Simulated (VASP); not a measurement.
DyN:

```xyz
2
Lattice="0.0000 2.4525 2.4525 2.4525 0.0000 2.4525 2.4525 2.4525 0.0000" Properties=species:S:1:pos:R:3 pbc="T T T"
Dy    0.0000    0.0000    0.0000
N     2.4525    2.4525    2.4525
```

Base run:

- Program: VASP 6.6.1
- Functional: RPBE
- Potentials or basis: VASP PAW PBE potentials, release 64 (Dy, N)
- Cutoff: 520 eV
- k mesh: 9 × 9 × 9
- Occupations: fermi-dirac, width 0.05 eV
- Spin: collinear spin, ferromagnetic start
- Starting moments: [5.0, 0.0] μB

Its results: pressure 2.9 GPa; net moment 5.01 μB per cell; site moments Dy +4.84; N +0.03 μB.

Task: The run is repeated on the same cell with these changes: functional from RPBE to revPBE; further incar settings from ALGO = Normal; EDIFF = 1e-06; NBANDS = 24 to ALGO = Normal; EDIFF = 1e-07; NBANDS = 24. What comes out?

Result: Pressure 1.9 GPa; net moment 5.01 μB per cell; site moments Dy +4.84; N +0.03 μB.

Caveats: the magnetic or orbital state may not be the lowest; the PAW data sets were made with another functional, which shifts forces and pressure a little.

Wall times with 2 atoms in the input: RPBE band structure, 2.6 min; revPBE band structure, 3.5 min. They ran on one MPI rank of Intel Xeon 6975P-C (Granite Rapids). Launch command: `mpirun -np 1 vasp_std > vasp.out`. Each time covers all that its run computed. The hosts were shared, so the times are rough.
